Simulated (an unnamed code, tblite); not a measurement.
Li2GePbS4: GFN2-xTB, run from Python

These are simulated results from tblite 0.8.0, not measurements. The cell began as a database structure and was relaxed with r2SCAN in plane waves (unnamed code). It may be hypothetical. All runs are without spin polarisation.

Space group I-42m (No. 121), tetragonal; a = 6.519 Å, c = 7.883 Å in the conventional setting, 20.94 Å³ an atom. Li is surrounded by 4 S at 2.46 Å; Ge is surrounded by 4 S at 2.22 Å; Pb is surrounded by 8 S at 3.07–3.23 Å; S is surrounded by 1 Ge at 2.22 Å and 2 Li at 2.46 Å and 2 Pb at 3.07–3.23 Å.

tblite solves periodic systems at the zone centre alone, so the script builds a cluster of 2×2×1 conventional cells (64 atoms), which folds in a coarse mesh of k points.

The script, run.py:

```python
import json
from ase import Atoms
from ase.build import make_supercell
from ase.units import Bohr, GPa, Hartree
from tblite.interface import Calculator

atoms = Atoms(['Li', 'Li', 'Ge', 'Pb', 'S', 'S', 'S', 'S'],
              cell=[[-3.25929719, 3.25929719, 3.94173993], [3.25929719, -3.25929719, 3.94173993], [3.25929719, 3.25929719, -3.94173993]],
              scaled_positions=[[0.75, 0.25, 0.5], [0.25, 0.75, 0.5], [0.5, 0.5, 0.0], [0.0, 0.0, 0.0], [0.463902453, 0.858046266, 0.0], [0.141953734, 0.141953734, 0.605856187], [0.536097547, 0.536097547, 0.394143813], [0.858046266, 0.463902453, 0.0]],
              pbc=True)
cluster = make_supercell(atoms, [[0, 2, 2], [2, 0, 2], [1, 1, 0]])
calc = Calculator('GFN2-xTB', cluster.numbers, cluster.positions / Bohr, lattice=cluster.cell[:] / Bohr, periodic=cluster.pbc)
calc.set('temperature', 0.02 / Hartree)
calc.set('max-iter', 150)
res = calc.singlepoint()
levels = res.get('orbital-energies') * Hartree
nv = round(res.get('orbital-occupations').sum() / 2)
cells = len(cluster) // len(atoms)
out = {'energy_per_cell': res.get('energy') * Hartree / cells, 'homo': levels[nv - 1], 'lumo': levels[nv],
       'stress': (-res.get('virial') * Hartree / cluster.get_volume() / GPa).tolist(), 'charges': res.get('charges')[:len(atoms)].tolist(), 'electrons': 2 * nv / cells}
json.dump(out, open('results.json', 'w'))
for key, value in out.items():
    print(key, value)
```

Command: `python run.py`.

The log:

```
------------------------------------------------------------
  cycle        total energy    energy error   density error
------------------------------------------------------------
      1     -144.3357341389  -1.4470756E+02   3.8588069E-01
      2     -143.6192597832   7.1647436E-01   2.6510995E-01
      3     -130.6922141789   1.2927046E+01   3.2839375E-01
      4     -145.0650954017  -1.4372881E+01   1.0621989E-01
      5     -145.5187508051  -4.5365540E-01   2.9519186E-02
      6     -145.5013269382   1.7423867E-02   3.4401174E-02
      7     -145.6010318970  -9.9704959E-02   1.4177409E-02
      8     -145.6142615246  -1.3229628E-02   1.6929879E-03
      9     -145.6141963666   6.5157971E-05   1.4274075E-03
     10     -145.6142469957  -5.0629103E-05   4.9770630E-04
     11     -145.6142759912  -2.8995505E-05   2.2228647E-04
     12     -145.6142780974  -2.1061670E-06   2.8717310E-05
     13     -145.6142780718   2.5579993E-08   2.2821076E-05
     14     -145.6142780968  -2.5027902E-08   1.4887718E-05
------------------------------------------------------------

energy_per_cell -495.29579149402633
homo -10.66638304167948
lumo -8.15703585672515
stress [[0.027937108491369878, -1.941697104492449e-05, -8.77786122950781e-06], [-1.9416971045226563e-05, 0.0279371084913015, -8.777861215013282e-06], [-8.777861229478177e-06, -8.777861215041451e-06, 1.0353499965543862]]
charges [0.6021231585599491, 0.6021231585599522, 0.44847397873541645, 0.4290880699561286, -0.5204696394020171, -0.5205149554538216, -0.520479359649773, -0.5204696394020195]
electrons 34.0
```

The cycle table is in hartree for the whole cluster, and the lines after it are in eV (the energy for one cell). The printed stress is in GPa and positive in compression, and the pressure is its mean diagonal.

GFN2-xTB gives a gap of 2.51 eV. On the same cell, plane-wave PBE (unnamed code, 6×6×6 k points and the special points) gives a gap of 2.25 eV and r2SCAN a gap of 2.63 eV; on shared hosts these took about 20 and 43 core-seconds on the 8-atom cell. Spin-orbit coupling, left out in all these runs, can cut or reorder the gap by tenths of an eV, up to about 1 eV with Pb or Bi. xTB was fitted to molecules, so gaps, charges and pressures of solids can be far off, and the gap also depends on the size of the cluster.

The same script was run on cells scaled at fixed shape and fractional coordinates:

```csv
volume (Å³/atom),energy (meV/atom),"pressure (GPa, positive in compression)",gap (eV)
18.42,59.7,8.15,3.15
19.68,14.8,3.55,2.82
20.94,0.0,0.36,2.51
22.19,6.1,-2.38,2.19
23.45,35.6,-5.04,1.91
```

The pressure crosses zero near 21.1 Å³/atom, but the curve is too rough for a fit.

xTB was fitted mostly to molecules, and a small cluster samples few k points, so gaps, pressures and kinks along a curve can be far from a solid's.

Spin-orbit coupling is left out; in compounds of Pb, Bi, Tl or Hg it can lower a gap by up to about 1 eV, split its edges or invert the bands.
